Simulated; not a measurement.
MoPd2:

```
CELL_PARAMETERS angstrom
-1.37354 1.97203 4.11381
1.37354 -1.97203 4.11381
1.37354 1.97203 -4.11381
ATOMIC_POSITIONS crystal
Pd 0.66520 0.66520 0.00000
Pd 0.33480 0.33480 0.00000
Mo 0.00000 0.00000 0.00000
```

The cell comes from a database or a generator and needn't be the stable form of this composition.

Base run:

```yaml
Program: an electronic-structure code
Functional: r2SCAN
Potentials_or_basis: all-electron LAPW, scalar-relativistic
Cutoff: 255 eV
Density_cutoff: 1018 eV
Basis_error_allowed: 0.002 eV/atom
k_mesh: 12 × 12 × 12
Occupations: fermi-dirac, width 0.05 eV
Spin: no spin polarisation
```

Its results: pressure -0.8 GPa; largest force 0.019 eV/Å.

Q: The run is repeated on the same cell with these changes: functional from r2SCAN to LDA. What comes out?

A: Pressure -10.7 GPa; largest force 0.034 eV/Å.

Not every run made on this cell is shown here.

Time and hardware: of two timed runs behind this (inputs of 3 atoms), the shorter needed 3.3 min of wall time and the longer 3.5 min, on 2 threads of Intel Xeon at 2.5 GHz (Skylake/Cascade Lake). The hosts were shared with other jobs. The program was a development build.
